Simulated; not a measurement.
# CuCl2: equation of state with PBEsol

CuCl2:

```xyz
3
Lattice="-2.2549 2.2549 6.8599 2.2549 -2.2549 6.8599 2.2549 2.2549 -6.8599" Properties=species:S:1:pos:R:3 pbc="T T T"
Cu    0.0000    0.0000    0.0000
Cl    2.2549    0.0000    0.0000
Cl    0.0000    2.2549    0.0000
```

Measurements of this composition are mostly on another form, of space group No. 12.

| Quantity | Value |
| --- | --- |
| Program | unnamed code |
| Task | equation of state |
| Functional | PBEsol |
| Potentials or basis | all-electron LAPW, scalar-relativistic |
| Basis error allowed | 0.002 eV/atom |
| k mesh | 8 × 8 × 8 |
| Occupations | fermi-dirac, width 0.05 eV |
| Spin | no spin polarisation |

| Property | Result |
| --- | --- |
| Equilibrium volume | 44.69 Å³/atom |
| Bulk modulus at fixed shape and positions | 25 GPa |
| Pressure derivative of the bulk modulus | 4.9 |

Energy against volume, from the lowest point:
```
volume (Å³/atom)  energy (meV/atom)
          43.714               1.72
          44.644               0.00
          45.574               1.33
          46.505               5.36
          47.435              11.77
          48.365              20.29
          49.295              30.68
```

All runs of the series together: 4.8 min on 2 threads of AMD EPYC 7R43 64-Core Processor (Zen 3), on a shared host.

Caveat: the cell was scaled at fixed shape and fractional positions, which overstates the stiffness of a crystal with free parameters, most of all of layers and chains; the run has no spin polarisation.
